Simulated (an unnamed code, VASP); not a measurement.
## One calculation of Al2O3, two programs

File INCAR:

```
SYSTEM = Al2O3
ALGO     = Normal         ! electronic algorithm
EDIFF    = 1E-6           ! SCF threshold, eV
ENCUT    = 520            ! plane-wave cutoff, eV
ISIF     = 2              ! what is computed and relaxed
ISMEAR   = -1             ! smearing method
LASPH    = .TRUE.         ! aspherical terms in the spheres
LCHARG   = .FALSE.        ! write CHGCAR
LMIXTAU  = .TRUE.       
LREAL    = .FALSE.        ! projectors in reciprocal space
LWAVE    = .FALSE.        ! write WAVECAR
METAGGA  = R2SCAN         ! meta-GGA
NBANDS   = 35             ! bands
NELM     = 100            ! most SCF steps
PREC     = Accurate       ! precision mode
SIGMA    = 0.05           ! smearing width, eV
```

Contents of KPOINTS:

```
k-points
0
G
  7 7 7
  0 0 0
```

File POSCAR:

```
Al2O3
1.0
    2.3988000139      1.3849478338      4.4627087000
   -2.3988000139      1.3849478338      4.4627087000
    0.0000000000     -2.7698956675      4.4627087000
Al O
4 6
Direct
    0.6931981500      0.6931981500      0.6931981500
    0.3068018500      0.3068018500      0.3068018500
    0.5000000000      0.5000000000      0.5000000000
    0.0000000000      0.0000000000      0.0000000000
    0.1079725200      0.3960377100      0.7203614700
    0.2796385300      0.8920274800      0.6039622900
    0.6039622900      0.2796385300      0.8920274800
    0.3960377100      0.7203614700      0.1079725200
    0.7203614700      0.1079725200      0.3960377100
    0.8920274800      0.6039622900      0.2796385300
```

The input KPOINTS_OPT:

```
path GLB1,BZGX,QFP1Z,LP
10
line-mode
reciprocal
 0.0000000000  0.0000000000  0.0000000000  G
 0.5000000000  0.0000000000  0.0000000000  L

 0.5000000000  0.0000000000  0.0000000000  L
 0.5000000000  0.2308730922 -0.2308730922  B1

 0.7691269078  0.5000000000  0.2308730922  B
 0.5000000000  0.5000000000  0.5000000000  Z

 0.5000000000  0.5000000000  0.5000000000  Z
 0.0000000000  0.0000000000  0.0000000000  G

 0.0000000000  0.0000000000  0.0000000000  G
 0.3654365461  0.0000000000 -0.3654365461  X

 0.6345634539  0.3654365461  0.0000000000  Q
 0.5000000000  0.5000000000  0.0000000000  F

 0.5000000000  0.5000000000  0.0000000000  F
 0.6345634539  0.6345634539  0.2308730922  P1

 0.6345634539  0.6345634539  0.2308730922  P1
 0.5000000000  0.5000000000  0.5000000000  Z

 0.5000000000  0.0000000000  0.0000000000  L
 0.7691269078  0.3654365461  0.3654365461  P
```

File input.yaml:

```yaml
crystal:
  lattice:
    - [2.3988000139, 1.3849478338, 4.4627087]
    - [-2.3988000139, 1.3849478338, 4.4627087]
    - [0.0, -2.7698956675, 4.4627087]
  atoms:
    - { symbol: Al, position: [0.69319815, 0.69319815, 0.69319815] }
    - { symbol: Al, position: [0.30680185, 0.30680185, 0.30680185] }
    - { symbol: Al, position: [0.5, 0.5, 0.5] }
    - { symbol: Al, position: [0.0, 0.0, 0.0] }
    - { symbol: O, position: [0.10797252, 0.39603771, 0.72036147] }
    - { symbol: O, position: [0.27963853, 0.89202748, 0.60396229] }
    - { symbol: O, position: [0.60396229, 0.27963853, 0.89202748] }
    - { symbol: O, position: [0.39603771, 0.72036147, 0.10797252] }
    - { symbol: O, position: [0.72036147, 0.10797252, 0.39603771] }
    - { symbol: O, position: [0.89202748, 0.60396229, 0.27963853] }
hamiltonian:
  xc: r2scan
  pseudopotentials: { kind: paw }
kpoints:
  mp_grid: { grid: [7, 7, 7] }
  band_path:
    path:
      - [[0.0, 0.0, 0.0], [0.5, 0.0, 0.0], [0.5, 0.2308730922, -0.2308730922]]
      - [[0.7691269078, 0.5, 0.2308730922], [0.5, 0.5, 0.5], [0.0, 0.0, 0.0], [0.3654365461, 0.0, -0.3654365461]]
      - [[0.6345634539, 0.3654365461, 0.0], [0.5, 0.5, 0.0], [0.6345634539, 0.6345634539, 0.2308730922], [0.5, 0.5, 0.5]]
      - [[0.5, 0.0, 0.0], [0.7691269078, 0.3654365461, 0.3654365461]]
    npoints: 10
scf:
  occupations: { method: fermi_dirac, width: 0.05 }
  n_extra_bands: 25
output:
  forces: true
  stress: true
  eigenvalues: true
  fatbands: true
```

Measurements of this composition are mostly on another form, of space group No. 167.

Alike in both runs: task band structure; functional r2SCAN; k mesh 7 × 7 × 7; occupations fermi-dirac, width 0.05 eV; no spin polarisation.

```csv
,VASP,unnamed code
version,VASP 6.6.1,unnamed code
potentials or method,"VASP PAW PBE potentials, release 64 (Al, O)",unnamed-code PAW
plane-wave cutoff (eV),520,500
valence electrons in the cell,48,48
```

VASP gave:

* gap on the k mesh at the Fermi level (eV): 6.96
* least direct gap on the mesh (eV): 6.97
* gap along the band path (eV): 6.95
* pressure (GPa): 0.4
* largest component of the traceless stress (GPa): 0.05
* rms of the force components (eV/Å): 0.010

Which values does the unnamed code return?

gap on the k mesh at the Fermi level (eV): 6.94; least direct gap on the mesh (eV): 6.95; gap along the band path (eV): 6.93; pressure (GPa): 0.8; largest component of the traceless stress (GPa): 0.06; rms of the force components (eV/Å): 0.020.

Atom by atom the forces differ by 0.011 eV/Å (rms over components).

Caveats: the PAW data sets were made with another functional, which shifts forces and pressure a little (VASP); the PAW data sets come from PBE, with cores solved anew for the run's functional, which leaves a small shift of forces and pressure (unnamed code). r2SCAN opens gaps a little over a GGA but as a rule still falls short of measured ones.

Time and hardware:

- unnamed code: 17 s of wall time on 4 threads of an Arm Neoverse V1, started by `dft run input.yaml --threads 4 --pin off --max-ram 11264MiB --backend cpu --events-out ev --progress --plain --runs-dir out`.

Each run was timed once on a host shared with other jobs, which can slow it. A run may also have computed things that aren't shown. The unnamed code was a development build.
